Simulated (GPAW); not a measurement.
Runs of GPAW 26.7.0 on Ta2CN. It takes space group P4/mmm (No. 123, tetragonal). The conventional cell has a = 3.147 Å, b = 3.147 Å, c = 4.458 Å, α = 90.00°, β = 90.00°, γ = 90.00°. Ta (site symmetry 4/mmm) is surrounded by 4 C at 2.23 Å and 2 N at 2.23 Å. Around Ta (site symmetry 4/mmm) lie 4 N at 2.23 Å and 2 C at 2.23 Å. N (site symmetry 4/mmm) is surrounded by 6 Ta at 2.23 Å. C (site symmetry 4/mmm) has 6 Ta at 2.23 Å as nearest neighbours. The cell comes from a database or a generator and needn't be the stable form of this composition.

```tsv
task	level	potentials or basis	U	cell	k mesh	cutoff (eV)	maxiter	convergence	band path	band points	optimizer	gap on the mesh (eV)	pressure (GPa)	V0 of scaled cells (Å³/atom)	relaxed volume (Å³/atom)	B0 (GPa)
single point	LDA	the program's PAW data sets (release 1.2.1) made for this functional, pw	-	as given	7 × 7 × 5	600	120	default	-	-	-	none	-20.1	-	-	-
band structure	PBEsol+U	PAW data sets generated in the run's folder for this functional, pw	Ta d U = 2 eV	as given	7 × 7 × 5	800	150	-	GXMGZRAZ,XR,MA	60	-	-	-5.0	-	-	-
equation of state	LDA	the program's PAW data sets (release 1.2.1) made for this functional, pw	-	as given	7 × 7 × 5	800	150	-	-	-	-	-	-	(c)	-	366
band structure	PBEsol+U	PAW data sets generated in the run's folder for this functional, pw	Ta d U = 4 eV	as given	7 × 7 × 5	800	150	-	GXMGZRAZ,XR,MA	60	-	-	0.3	-	-	-
band structure	PBEsol+U	PAW data sets generated in the run's folder for this functional, pw	Ta d U = 8 eV	as given	7 × 7 × 5	800	150	-	GXMGZRAZ,XR,MA	60	-	-	(b)	-	-	-
band structure	PBEsol	PAW data sets generated in the run's folder for this functional, pw	-	as given	7 × 7 × 5	800	150	-	GXMGZRAZ,XR,MA	60	-	-	-9.8	-	-	-
band structure	PBEsol+U	PAW data sets generated in the run's folder for this functional, pw	Ta d U = 3 eV	as given	7 × 7 × 5	800	150	-	GXMGZRAZ,XR,MA	60	-	-	-2.4	-	-	-
band structure	PBEsol+U	PAW data sets generated in the run's folder for this functional, pw	Ta d U = 1 eV	as given	7 × 7 × 5	800	150	-	GXMGZRAZ,XR,MA	60	-	-	(d)	-	-	-
relaxation of cell and atoms	PBEsol	PAW data sets generated in the run's folder for this functional, pw	-	relaxed	6 × 6 × 5	800	150	density=1e-05 forces=0.0001	-	-	BFGS	none	0.0	-	10.71	-
relaxation of cell and atoms	PBEsol+D3(BJ)	PAW data sets generated in the run's folder for this functional, pw	-	relaxed	6 × 6 × 5	800	150	density=1e-05 forces=0.0001	-	-	BFGS	none	0.0	-	10.50	-
band structure	r2SCAN	GPAW PAW data sets (gpaw-data 1.2.1), pw	-	as given	7 × 7 × 5	800	150	-	GXMGZRAZ,XR,MA	100	-	-	(a)	-	-	-
equation of state	PBEsol	PAW data sets generated in the run's folder for this functional, pw	-	as given	8 × 8 × 6	800	150	-	-	-	-	-	-	10.71	-	350
```

Alike in all rows: no spin polarisation; smearing fermi-dirac 0.05 eV.

Estimate the missing entries.

(a) -4.7; (b) 13.3; (c) 10.49; (d) -7.5.

Caveats: U without spin polarisation on a metal has little footing (some runs); the cell was scaled at fixed shape and fractional positions, which overstates the stiffness of a crystal with free parameters, most of all of layers and chains (some runs); the real-space grid changes only in steps as the cell moves (some runs); the cutoff is short for stress and forces, so pressures can be off by a GPa or more (some runs); so large a pressure means that the cell lies far from this level's equilibrium, or that cutoff or potentials fall short (some runs); pairwise dispersion overbinds metals, which lowers pressure and volume (some runs); the PAW data sets were made with another functional, which shifts forces and pressure a little (some runs).

A k mesh can miss the band edges, and the runs leave out spin-orbit coupling on Ta.

A gap of «none» marks a metal or a gap under the smearing width.

Not every run made on this cell is shown here.

Time and hardware: 12 timed runs behind this (inputs of 4 atoms) took 27 s to 9.4 min of wall time each (median 53 s), on one thread of various AMD EPYC, Arm Neoverse and Intel Xeon processors. Among them: LDA single point, 27 s; PBEsol band structure, 49 s; PBEsol+D3(BJ) cell relaxation, 3 min; PBEsol cell relaxation, 3.4 min; r2SCAN band structure, 4 min; PBEsol equation of state, 9.4 min. Each time covers all that its run computed. The hosts were shared with other jobs, which can slow a run.
